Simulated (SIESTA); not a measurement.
# Te2Pd (Merenskyite) in SIESTA: the effect of dispersion

Crystal: Te2Pd (Merenskyite).

```
Te Pd
1.0
     4.03650    0.00000    0.00000
    -2.01825    3.49571    0.00000
     0.00000    0.00000    5.12620
Te Pd
2 1
Direct
  0.66667 0.33333 0.75000
  0.33333 0.66667 0.25000
  0.00000 0.00000 0.00000
```

Alike in all runs:

| Item | Value |
| --- | --- |
| Program | SIESTA 5.4.2 |
| Task | single point |
| Functional | PBE |
| Potentials or basis | PseudoDojo 0.4 standard (PBE files) |
| Basis | DZP (energy shift 0.003 Ry; two zetas on semicore shells) |
| Grid cutoff | 800 Ry |
| Energy shift | 0.003 Ry |
| k mesh | 8 × 8 × 5 |
| Occupations | fermi-dirac, width 0.05 eV |
| Spin | no spin polarisation |

**Question.** One run gave: largest force 1.42 eV/Å. Which dispersion did it use?
A. D4
B. none
C. D3(BJ)
D. D3

**Answer.** B.

```csv
dispersion,largest force (eV/Å)
none,1.42
D3,1.49
D3(BJ),1.45
D4,1.45
```

Caveats: the cell's inner coordinates are idealised or old, which leaves forces on the atoms.

Wall times with 3 atoms in the input: PBE single point, 61 s; PBE+D3(BJ) single point, 61 s; PBE+D4 single point, 62 s; PBE+D3 single point, 62 s. They ran on one thread of Arm Neoverse V2. Each time covers all that its run computed. The hosts were shared, so the times are rough.
